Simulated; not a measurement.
MnSe (Fm-3m); start Mn1↑ Mn2↓.

```
CELL_PARAMETERS angstrom
0.00000 2.72000 2.72000
-2.72000 2.72000 0.00000
-2.72000 -2.72000 5.44000
ATOMIC_POSITIONS crystal
Mn 0.00000 0.00000 0.00000
Mn 0.00000 0.50000 0.50000
Se 0.50000 0.25000 0.75000
Se 0.50000 0.75000 0.25000
```

Geometry: a structure as deposited in COD (the entry's cell lengths or inner coordinates differ somewhat from later room-temperature determinations), repeated to hold the magnetic orders; nothing is relaxed.

Functional, mesh and filling: PBE, 10×10×10 k mesh, Fermi–Dirac smearing of 0.03 eV. LAPW is all-electron LAPW. Site moments are integrated in spheres about the atoms. Start moments (μB): Mn1 4, Mn2 -4.

Iteration by iteration:

```
iteration  Harris–Foulkes energy less the last (meV)  density residual (eV)  M (μB)  ∫|m| (μB)
        1                                     25.070                2.1e-01  0.0000     8.6509
        2                                    -30.289                4.0e-01  0.0000     8.9400
        3                                     -9.633                2.3e-01  0.0000     8.9641
        4                                     10.877                8.3e-03  0.0000     8.9175
        5                                     -4.152                2.5e-02  0.0000     8.9487
        6                                      0.376                3.3e-04  0.0000     8.9259
        7                                      0.223                1.6e-04  0.0000     8.9207
        8                                      0.141                7.7e-05  0.0000     8.9202
        9                                     -0.056                8.7e-05  0.0000     8.9154
       10                                      0.003                2.3e-06  0.0000     8.9167
       11                                      0.000                6.2e-07  0.0000     8.9167
       12                                      0.000                2.0e-07  0.0000     8.9166
       13                                      0.000                4.3e-08  0.0000     8.9167
```

Site moments (μB): Mn1 4.30, Mn2 -4.30, Se3 0.00, Se4 0.00. Cell moment 0.00 μB.

The runs typed with the search for lower states off end where their start leads. None of this fixes the real material's magnetic order: only patterns that fit the cell were computed, at zero temperature, with a functional that can overstate moments.

The run behind this (4 atoms in its input) took 30 s on 2 threads of AMD EPYC 9R45 (Zen 5), with a peak memory of 1.6 GiB. Launch command: `dft run input.yaml --threads 2 --pin off --max-ram 6144MiB --backend cpu --events-out ev --progress --plain --runs-dir out`. The host was shared, and the program was a development build.
